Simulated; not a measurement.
Wanted: the native input for a run.

* Task: band structure
* Functional: PBEsol
* Potentials or basis: built-in PAW
* Cutoff: 420 eV (not typed: the program's choice for these potentials)
* k mesh: 10 × 10 × 6
* Occupations: fermi-dirac, width 0.05 eV
* Spin: spin-orbit coupling, no magnetisation
* Path: [["G", "X", "S", "R", "A", "Z", "G", "Y", "X1", "A1", "T", "Y"], ["Z", "T"]]
* Points for each segment of the path: 14

The system is TiW.

```
CELL_PARAMETERS angstrom
1.59373 -2.25463 0.00000
1.59373 2.25463 0.00000
0.00000 0.00000 4.46812
ATOMIC_POSITIONS crystal
W 0.50000 0.50000 0.50000
Ti 0.00000 0.00000 0.00000
```

The cell comes from a database or a generator and needn't be the stable form of this composition.

One way to write it, as run:

input.yaml

```yaml
crystal:
  lattice:
    - [1.59372522, -2.2546343387, 0.0]
    - [1.59372522, 2.2546343387, 0.0]
    - [0.0, 0.0, 4.4681168022]
  atoms:
    - { symbol: W, position: [0.5, 0.5, 0.5] }
    - { symbol: Ti, position: [0.0, 0.0, 0.0] }
hamiltonian:
  xc: pbesol
  pseudopotentials: { kind: paw_fr }
magnetization:
  noncollinear: true
  spin_orbit: true
kpoints:
  mp_grid: { grid: [10, 10, 6] }
  band_path:
    path:
      - [[0.0, 0.0, 0.0], [0.3749150209, 0.3749150209, 0.0], [0.0, 0.5, 0.0], [0.0, 0.5, 0.5], [0.3749150209, 0.3749150209, 0.5], [0.0, 0.0, 0.5], [0.0, 0.0, 0.0], [-0.5, 0.5, 0.0], [-0.3749150209, 0.6250849791, 0.0], [-0.3749150209, 0.6250849791, 0.5], [-0.5, 0.5, 0.5], [-0.5, 0.5, 0.0]]
      - [[0.0, 0.0, 0.5], [-0.5, 0.5, 0.5]]
    npoints: 14
scf:
  occupations: { method: fermi_dirac, width: 0.05 }
  n_extra_bands: 6
output:
  forces: true
  stress: true
  eigenvalues: true
  fatbands: false
```

Potentials or basis: built-in PAW.

The run is started by

```bash
$ dft run input.yaml --threads 2 --pin off --max-ram 5632MiB --backend cpu --events-out ev --progress --plain --runs-dir out
```

It gave:

```
Pressure               : -5.1 GPa
Band gap on the k mesh : none (metal or under the smearing width)
```

Caveat: the PAW data sets come from PBE, with cores solved anew for the run's functional, which leaves a small shift of forces and pressure.

Wall time 53 s on 2 threads of AMD EPYC (Zen 3) (shared host), peak memory 0.61 GiB.
